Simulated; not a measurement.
Si₂W as a strained film

The calculation used an electronic-structure code, DFT PBE, scalar-relativistic, plane waves, PAW. Run with 420 eV cutoff, 12×12×6 k-mesh, Gaussian smearing of 0.10 eV, no spin polarisation.

The relaxed crystal:

```xyz
6
Lattice="3.2290 0.0000 0.0000 0.0000 3.2290 0.0000 0.0000 0.0000 7.8668" Properties=species:S:1:pos:R:3 pbc="T T T"
Si    0.0000    0.0000    2.6320
Si    1.6145    1.6145    1.3014
Si    1.6145    1.6145    6.5655
Si    0.0000    0.0000    5.2348
W     0.0000    0.0000    0.0000
W     1.6145    1.6145    3.9334
```

The a-b plane is strained alike in both directions, as on a substrate, while c and the atoms relax within the symmetry that the strain leaves. Stress is positive in compression; energies are free energies at the smearing used, per atom. In a metal the modulus and the response of c depend on the k mesh and the smearing, and in simple metals such as Al they can be off by tens of per cent.

Spin–orbit coupling is left out, which can shift energies with elements as heavy as these.

```csv
strain (%),c (Å),σ in plane (GPa),ΔE (meV/atom)
-4.5,8.0284,26.63,95.39
-3.0,7.9659,16.89,41.02
-1.5,7.9139,7.95,9.88
+0.0,7.8668,0.02,0.00
+1.5,7.8289,-7.05,9.29
+3.0,7.7946,-13.21,35.81
+4.5,7.7644,-18.52,77.67
```

Q: Get the biaxial modulus twice, from the stresses and from the energies of the innermost pair.

A: From stress: M = −Δσ/Δε = (7.95 − (-7.05)) / 0.030 = 500 GPa. Two in-plane directions each store σε/2, so the energy density is Mε²: M = (mean ΔE)/(V ε²) = 9.58 meV / (13.670 Å³ × 0.015²) × 0.16022 GPa Å³/meV = 499 GPa. The two agree.

Q: How well does Mε², with M from the stresses, predict the outermost points?

A: 86.4 meV predicted against 95.4 computed at -4.5 %; 86.4 meV predicted against 77.7 computed at +4.5 %. Compression costs more than stretching, the usual sign of bonds that stiffen as they shorten.

Q: How does c respond, and up to what thickness can a film with 1 % or 2 % misfit stay coherent on a thick substrate?

A: c answers with ε_c = −0.36 ε. In an isotropic solid that ratio is 2ν/(1 − ν), so ν = r/(2 + r) = 0.15. A film of thickness h stores Mε²h per area, 50.0 mJ/m² per nm at 1 %. The Matthews–Blakeslee balance for pure edge misfit dislocations, h = b/(8πf(1 + ν)) × (ln(h/b) + 1), with b taken as the in-plane vector a = 3.23 Å, solved by iteration, gives 3.9 nm at f = 1 % and 1.4 nm at 2 %. This is an isotropic estimate in which the moduli cancel; the real Burgers vector, glide system, anisotropy and slow kinetics can shift it by a factor of a few, mostly upward.

Wall time of the runs with 6 atoms in the input, where recorded: PBE single point, 15 s on one thread of Intel Xeon Platinum 8259CL (Skylake/Cascade Lake); PBE cell relaxation (6 runs), 1.8 to 2.7 min each on one thread of Intel Xeon at 2.5 GHz (Skylake/Cascade Lake). Launch command: `dft run input.yaml --threads 1 --pin off --max-ram 2560MiB --backend cpu --events-out ev --progress --plain --runs-dir out`. The times give a sense of scale, and aren't a controlled comparison. The hosts were shared with other jobs. The program was a development build.
